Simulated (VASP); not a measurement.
# InAs (P6_3mc) in VASP: settings compared, part 3 of 3

VASP 6.6.1. Earlier steps stand in the parts before.

## 6. Band structure, RPBE

The input, INCAR:

```
SYSTEM = InAs
PREC = Accurate
ENCUT = 520
EDIFF = 1E-6
ISMEAR = -1
SIGMA = 0.05
LREAL = .FALSE.
LASPH = .TRUE.
NELM = 60
ALGO = Fast
ISIF = 2
LWAVE = .FALSE.
LCHARG = .FALSE.
GGA = RP
NBANDS = 26
```

The input, KPOINTS:

```
regular mesh
0
G
  7 7 4
  0 0 0
```

The input, POSCAR:

```
InAs
1.0
    4.3113997005      0.0000000000      0.0000000000
   -2.1556998503      3.7337816665      0.0000000000
    0.0000000000      0.0000000000      7.0887855800
In As
2 2
Direct
    0.3333333333      0.6666666667      0.0005881400
    0.6666666667      0.3333333333      0.5005881400
    0.3333333333      0.6666666667      0.3749118600
    0.6666666667      0.3333333333      0.8749118600
```

The input, KPOINTS_OPT:

```
path GMKGALHA,LM,KH
10
line-mode
reciprocal
 0.0000000000  0.0000000000  0.0000000000  G
 0.5000000000  0.0000000000  0.0000000000  M

 0.5000000000  0.0000000000  0.0000000000  M
 0.3333333333  0.3333333333  0.0000000000  K

 0.3333333333  0.3333333333  0.0000000000  K
 0.0000000000  0.0000000000  0.0000000000  G

 0.0000000000  0.0000000000  0.0000000000  G
 0.0000000000  0.0000000000  0.5000000000  A

 0.0000000000  0.0000000000  0.5000000000  A
 0.5000000000  0.0000000000  0.5000000000  L

 0.5000000000  0.0000000000  0.5000000000  L
 0.3333333333  0.3333333333  0.5000000000  H

 0.3333333333  0.3333333333  0.5000000000  H
 0.0000000000  0.0000000000  0.5000000000  A

 0.5000000000  0.0000000000  0.5000000000  L
 0.5000000000  0.0000000000  0.0000000000  M

 0.3333333333  0.3333333333  0.0000000000  K
 0.3333333333  0.3333333333  0.5000000000  H
```

Potentials or basis: VASP PAW PBE potentials, release 64 (In_d, As).

Command:

```console
> cat potpaw_PBE.64/In_d/POTCAR potpaw_PBE.64/As/POTCAR > POTCAR
> mpirun -np 1 vasp_std > vasp.out
```

OUTCAR:

```text
SYSTEM = InAs
   PREC = Accurate
   ENCUT = 520
   EDIFF = 1E-6
   ISMEAR = -1
   LREAL = .FALSE.
   LASPH = .TRUE.
   NELM = 60
   ISIF = 2
   GGA = RP

 ion  position               nearest neighbor table
   1  0.333  0.667  0.001-   4 2.64   4 2.64   4 2.64   3 2.65
   2  0.667  0.333  0.501-   3 2.64   3 2.64   3 2.64   4 2.65
   3  0.333  0.667  0.375-   2 2.64   2 2.64   2 2.64   1 2.65
   4  0.667  0.333  0.875-   1 2.64   1 2.64   1 2.64   2 2.65

  LATTYP: Found a hexagonal cell.
 ALAT       =     4.3113997005
 C/A-ratio  =     1.6441958697

  Lattice vectors:

 A1 = (   4.3113997005,   0.0000000000,   0.0000000000)
 A2 = (  -2.1556998503,   3.7337816665,   0.0000000000)
 A3 = (   0.0000000000,   0.0000000000,   7.0887855800)

Analysis of symmetry for initial positions (statically):
=====================================================================
 Subroutine PRICEL returns:
 Original cell was already a primitive cell.

 Routine SETGRP: Setting up the symmetry group for a
 hexagonal supercell.

 Subroutine GETGRP returns: Found 12 space group operations
 (whereof  6 operations were pure point group operations)
 out of a pool of 24 trial point group operations.

The static configuration has the point symmetry C_3v.
 The point group associated with its full space group is C_6v.

Analysis of symmetry for dynamics (positions and initial velocities):
=====================================================================
 Subroutine PRICEL returns:
 Original cell was already a primitive cell.

 Routine SETGRP: Setting up the symmetry group for a
 hexagonal supercell.

 Subroutine GETGRP returns: Found 12 space group operations
 (whereof  6 operations were pure point group operations)
 out of a pool of 24 trial point group operations.

The dynamic configuration has the point symmetry C_3v.
 The point group associated with its full space group is C_6v.

 Subroutine INISYM returns: Found 12 space group operations
 (whereof  6 operations are pure point group operations),
 and found     1 'primitive' translations

----------------------------------------------------------------------------------------

                                     Primitive cell

  volume of cell :     114.1140

  direct lattice vectors                    reciprocal lattice vectors
     4.311399700  0.000000000  0.000000000     0.231943236  0.133912490  0.000000000
    -2.155699850  3.733781667  0.000000000     0.000000000  0.267824980  0.000000000
     0.000000000  0.000000000  7.088785580     0.000000000  0.000000000  0.141067887

  length of vectors
     4.311399700  4.311399701  7.088785580     0.267824980  0.267824980  0.141067887

  position of ions in fractional coordinates (direct lattice)
     0.333333333  0.666666667  0.000588140
     0.666666667  0.333333333  0.500588140
     0.333333333  0.666666667  0.374911860
     0.666666667  0.333333333  0.874911860

  ion indices of the primitive-cell ions
   primitive index   ion index
                 1           1
                 2           2
                 3           3
                 4           4

----------------------------------------------------------------------------------------

 KPOINTS: regular mesh

Automatic generation of k-mesh.
 Grid dimensions read from file:
 generate k-points for:    7    7    4

 Generating k-lattice:

  Cartesian coordinates                     Fractional coordinates (reciprocal lattice)
     0.033134748  0.019130356  0.000000000     0.142857143 -0.000000000  0.000000000
     0.000000000  0.038260711  0.000000000     0.000000000  0.142857143  0.000000000
     0.000000000  0.000000000  0.035266972     0.000000000  0.000000000  0.250000000

  Length of vectors
     0.038260711  0.038260711  0.035266972

  Shift w.r.t. Gamma in fractional coordinates (k-lattice)
     0.000000000  0.000000000  0.000000000

 Subroutine IBZKPT returns following result:
 ===========================================

 Found     24 irreducible k-points:

 Following reciprocal coordinates:
            Coordinates               Weight
  0.000000  0.000000  0.000000      1.000000
  0.142857 -0.000000  0.000000      6.000000
  0.285714 -0.000000  0.000000      6.000000
  0.428571  0.000000  0.000000      6.000000
  0.142857  0.142857  0.000000      6.000000
  0.285714  0.142857  0.000000     12.000000
[... 16 lines left out ...]
  0.428571  0.142857  0.500000      6.000000
  0.285714  0.285714  0.500000      6.000000
   k-points           NKPTS =     24   k-points in BZ     NKDIM =     24   number of bands    NBANDS=     26
   number of dos      NEDOS =    301   number of ions     NIONS =      4
   total plane-waves  NPLWV =  55296
   dimension x,y,z NGX =    32 NGY =   32 NGZ =   54
   dimension x,y,z NGXF=    64 NGYF=   64 NGZF=  108
   ions per type =               2   2
   NGX,Y,Z   is equivalent  to a cutoff of  12.34, 12.34, 12.66 a.u.
   NGXF,Y,Z  is equivalent  to a cutoff of  24.68, 24.68, 25.33 a.u.
 SYSTEM =  InAs
   PREC   = accura    normal or accurate (medium, high low for compatibility)
   ISTART =      0    job   : 0-new  1-cont  2-samecut
   ICHARG =      2    charge: 1-file 2-atom 10-const
   ISPIN  =      1    spin polarized calculation?
   LNONCOLLINEAR =      F non collinear calculations
   LSORBIT =      F    spin-orbit coupling
   LASPH  =      T    aspherical Exc in radial PAW
   ENCUT  =  520.0 eV  38.22 Ry    6.18 a.u.   8.02  8.02 13.18*2*pi/ulx,y,z
   NELM   =     60;   NELMIN=  2; NELMDL= -5     # of ELM steps
   EDIFF  = 0.1E-05   stopping-criterion for ELM
   LREAL  =      F    real-space projection
   EDIFFG = 0.1E-04   stopping-criterion for IOM
   NSW    =      0    number of steps for IOM
   IBRION =     -1    ionic relax: 0-MD 1-quasi-New 2-CG
   NFREE  =      0    steps in history (QN), initial steepest desc. (CG)
   ISIF   =      2    stress and relaxation
   ISYM   =      2    0-nonsym 1-usesym 2-fastsym
   POTIM  = 0.5000    time-step for ionic-motion
   TEBEG  =    0.0;   TEEND  =   0.0 temperature during run
   PSTRESS=    0.0 pullay stress
   NELECT =      36.0000    total number of electrons
   NUPDOWN=      -1.0000    fix difference up-down
   EMIN   =  10.00;   EMAX   =-10.00  energy-range for DOS
   EFERMI =   0.00;   METHOD = LEGACY
   ISMEAR =    -1;   SIGMA  =   0.05  broadening in eV -4-tet -1-fermi 0-gaus
   EFERMI_NEDOS =   21; number of points for ismear=-14 and -15
   IALGO  =     68    algorithm
   IMIX   =      4    mixing-type and parameters
     AMIX     =   0.40;   BMIX     =  1.00
     AMIX_MAG =   1.60;   BMIX_MAG =  1.00
  volume/ion in A,a.u.               =      28.53       192.52
  Fermi-wavevector in a.u.,A,eV,Ry     =   1.114455  2.106015 16.898580  1.242011
  Thomas-Fermi vector in A             =   2.251050
   LORBIT       =      0    0 simple, 1 ext, 2 COOP (PROOUT), +10 PAW based schemes
   GGA     = RP    functional components
   LHFCALC =     F    Hartree Fock is set to
   AEXX    =    0.0000 exact exchange contribution
   IVDW    =     0    specifies the selected vdW correction
   LEPSILON=     F    determine dielectric tensor
   LRPA    =     F    only Hartree local field effects (RPA)
 non-spin polarized calculation
 RMM-DIIS sequential band-by-band and
  energy-cutoff  :      520.00
  volume of cell :      114.11
 maximum number of plane-waves:      3091
   NGX = 17   NGY = 17   NGZ = 27

 number of electron      36.0000008 magnetization

 Free energy of the ion-electron system (eV)
  ---------------------------------------------------
  ext. energy  EPLUGINS =         0.00000000
  ---------------------------------------------------
  free energy    TOTEN  =       -13.98086274 eV

  energy without entropy =      -13.97962492  energy(sigma->0) =      -13.98024383

 E-fermi :   4.3822     XC(G=0):  -8.7709

 val. band max:        4.3567819880   @ k =   0.0000   0.0000   0.0000
 cond. band min:       5.1237931855   @ k =   0.0000   0.0000   0.0000
 fundamental gap:      0.7670111975
 Fermi energy:         4.3822154964

 k-point     1 :       0.0000    0.0000    0.0000
  band No.  band energies     occupation
      1     -10.1573      2.00000
      2     -10.0521      2.00000
      3     -10.0482      2.00000
      4     -10.0482      2.00000
      5     -10.0306      2.00000
      6     -10.0306      2.00000
[... 685 lines left out ...]
     25      10.8896      0.00000
     26      10.8896      0.00000

------------------------ aborting loop because EDIFF is reached ----------------------------------------

  FORCE on cell =-STRESS in cart. coord.  units (eV):
  Direction    XX          YY          ZZ          XY          YZ          ZX
  --------------------------------------------------------------------------------------
  -------------------------------------------------------------------------------------
  Total        2.6428764      2.6428764      2.5804284     -0.0000000      0.0000000      0.0000000
  in kB       37.1063632     37.1063632     36.2295835     -0.0000000      0.0000000      0.0000000
  external PRESSURE =      36.8141033 kB  Pullay stress =       0.0000000 kB

 VOLUME and BASIS-vectors are now :
 -----------------------------------------------------------------------------
  energy-cutoff  :      520.00
  volume of cell :      114.11
      direct lattice vectors                 reciprocal lattice vectors
     4.311399700  0.000000000  0.000000000     0.231943236  0.133912490  0.000000000
    -2.155699850  3.733781667  0.000000000     0.000000000  0.267824980  0.000000000
     0.000000000  0.000000000  7.088785580     0.000000000  0.000000000  0.141067887

 POSITION                                       TOTAL-FORCE (eV/Angst)
 -----------------------------------------------------------------------------------
     -0.00000      2.48919      0.00417        -0.000000     -0.000000      0.009685
      2.15570      1.24459      3.54856         0.000000     -0.000000      0.009685
     -0.00000      2.48919      2.65767        -0.000000      0.000000     -0.009685
      2.15570      1.24459      6.20206         0.000000     -0.000000     -0.009685
 -----------------------------------------------------------------------------------
    total drift:                               -0.000000      0.000000      0.000654

  FREE ENERGIE OF THE ION-ELECTRON SYSTEM (eV)
  ---------------------------------------------------
  free  energy   TOTEN  =       -13.9808627427 eV

  energy  without entropy=      -13.9796249196  energy(sigma->0) =      -13.98024383
```

It took 5.4 min on 1 thread of Intel Xeon Platinum 8175M at 2.50GHz (Skylake/Cascade Lake), shared host; peak memory 0.29 GiB.

What came out:

```
Free energy             : -13.9809 eV
Pressure                : 3.7 GPa
Largest force           : 0.010 eV/Å
Band gap along the path : none (metal or under the smearing width)
```

Forces in eV/Å, atoms in the order of the input:
```
In   0.000  0.000  0.010
In   0.000  0.000  0.010
As   0.000  0.000 -0.010
As   0.000  0.000 -0.010
```

Levels at the corners of the path, in eV from the Fermi level:
| point | band 15 | band 16 | band 17 | band 18 | band 19 | band 20 | band 21 | band 22 |
| --- | --- | --- | --- | --- | --- | --- | --- | --- |
| Γ | -1.02 | -0.26 | -0.10 | -0.03 | -0.03 | 0.74 | 3.76 | 3.76 |
| M | -3.35 | -2.26 | -1.89 | -1.01 | 1.70 | 2.08 | 3.67 | 4.64 |
| M | -3.35 | -2.26 | -1.89 | -1.01 | 1.70 | 2.08 | 3.67 | 4.64 |
| K | -3.68 | -2.47 | -2.47 | -2.24 | 2.65 | 4.02 | 4.02 | 5.92 |
| K | -3.68 | -2.47 | -2.47 | -2.24 | 2.65 | 4.02 | 4.02 | 5.92 |
| Γ | -1.02 | -0.26 | -0.10 | -0.03 | -0.03 | 0.74 | 3.76 | 3.76 |
| Γ | -1.02 | -0.26 | -0.10 | -0.03 | -0.03 | 0.74 | 3.76 | 3.76 |
| A | -0.58 | -0.58 | -0.58 | -0.58 | 1.27 | 1.27 | 4.39 | 4.39 |
| A | -0.58 | -0.58 | -0.58 | -0.58 | 1.27 | 1.27 | 4.39 | 4.39 |
| L | -1.81 | -1.81 | -1.72 | -1.72 | 1.46 | 1.46 | 3.18 | 3.18 |
| L | -1.81 | -1.81 | -1.72 | -1.72 | 1.46 | 1.46 | 3.18 | 3.18 |
| H | -3.08 | -3.08 | -1.45 | -1.45 | 2.14 | 2.14 | 4.66 | 4.66 |
| H | -3.08 | -3.08 | -1.45 | -1.45 | 2.14 | 2.14 | 4.66 | 4.66 |
| A | -0.58 | -0.58 | -0.58 | -0.58 | 1.27 | 1.27 | 4.39 | 4.39 |
| L | -1.81 | -1.81 | -1.72 | -1.72 | 1.46 | 1.46 | 3.18 | 3.18 |
| M | -3.35 | -2.26 | -1.89 | -1.01 | 1.70 | 2.08 | 3.67 | 4.64 |
| K | -3.68 | -2.47 | -2.47 | -2.24 | 2.65 | 4.02 | 4.02 | 5.92 |
| H | -3.08 | -3.08 | -1.45 | -1.45 | 2.14 | 2.14 | 4.66 | 4.66 |

Caveat: the PAW data sets were made with another functional, which shifts forces and pressure a little; spin-orbit coupling is left out, which moves the levels of the heavy elements; this crystal is a semiconductor, whose small gap the functional closes, so the metal is an error of the method.

## 7. For comparison

An earlier run on the cell as given: functional PBE; potentials or basis VASP PAW PBE potentials, release 64 (In_d, As); cutoff 520 eV; k mesh 7 × 7 × 4; occupations fermi-dirac, width 0.05 eV; no spin polarisation.

* Pressure: 2.0 GPa
* Largest force: 0.009 eV/Å
* Band gap on the k mesh: none (metal or under the smearing width)

## 8. Overview

| task | level | cell | k mesh | cutoff (eV) | pressure (GPa) | largest force (eV/Å) |
| --- | --- | --- | --- | --- | --- | --- |
| phonons | PBEsol | relaxed | 5 × 5 × 3 | 600 | - | - |
| band structure | TPSS | as given | 7 × 7 × 4 | 520 | 1.3 | - |
| band structure | revTPSS | as given | 7 × 7 × 4 | 520 | 0.1 | - |
| band structure | MS2 | as given | 7 × 7 × 4 | 520 | -0.4 | - |
| band structure | RPBE | as given | 7 × 7 × 4 | 520 | 3.7 | 0.01 |
| single point | PBE | as given | 7 × 7 × 4 | 520 | 2.0 | 0.01 |

Alike in all rows: potentials or basis VASP PAW PBE potentials, release 64 (In_d, As); no spin polarisation; smearing fermi-dirac 0.05 eV.

The pressure there spans -0.4 GPa (MS2) to 3.7 GPa (RPBE); a positive pressure means that this level wants a larger cell, a negative one a smaller.

Caveats: the PAW data sets were made with another functional, which shifts forces and pressure a little (some runs); this crystal is a semiconductor, whose small gap the functional closes, so the metal is an error of the method (some runs); spin-orbit coupling is left out, which moves the levels of the heavy elements (some runs).

Absolute energies hang on the potentials; compare differences alone.
